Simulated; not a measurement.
All-electron card of SnPt$_{3}$

```
Sn Pt
1.0
     4.00000    0.00000    0.00000
     0.00000    4.00000    0.00000
     0.00000    0.00000    4.00000
Sn Pt
1 3
Cartesian
  0.0000 0.0000 0.0000
  0.0000 2.0000 2.0000
  2.0000 0.0000 2.0000
  2.0000 2.0000 0.0000
```

Atoms are numbered in the order listed.

The conventional cell has a = 4.000 Å, b = 4.000 Å, c = 4.000 Å, α = 90.00°, β = 90.00°, γ = 90.00°. Sn (atom 1) is surrounded by 12 Pt at 2.83 Å. Pt (atom 2) is surrounded by 4 Sn at 2.83 Å and 8 Pt at 2.83 Å.

The cell comes from COD entry 1523555, which wasn't checked; take it as a given geometry.

No spin–orbit coupling, which matters for the heavy atoms here.

Theory: DFT, PBE, all-electron LAPW, scalar-relativistic.

Sampling and basis: a Γ-centred 8×8×8 k mesh, Fermi–Dirac smearing of 0.05 eV, basis error target 0.5 meV/atom, no spin polarisation.

| Item | Value |
| --- | --- |
| Pressure at this cell | 10.05 GPa |
| Band gap | none: bands cross the Fermi level, a metal |
| Density of states at the Fermi level (0.2 eV bin) | 1.14 states/eV per cell |
| Löwdin charges (with 0.45 e of the cell spilling out of the atomic basis, so their sizes and signs hang on that basis) | Sn1 -0.04, Pt2 0.16 e |
| Volume per atom | 16.00 Å³ |

The run behind this (4 atoms in its input) took 2.2 min of wall time on one thread (processor not recorded). The program was a development build.
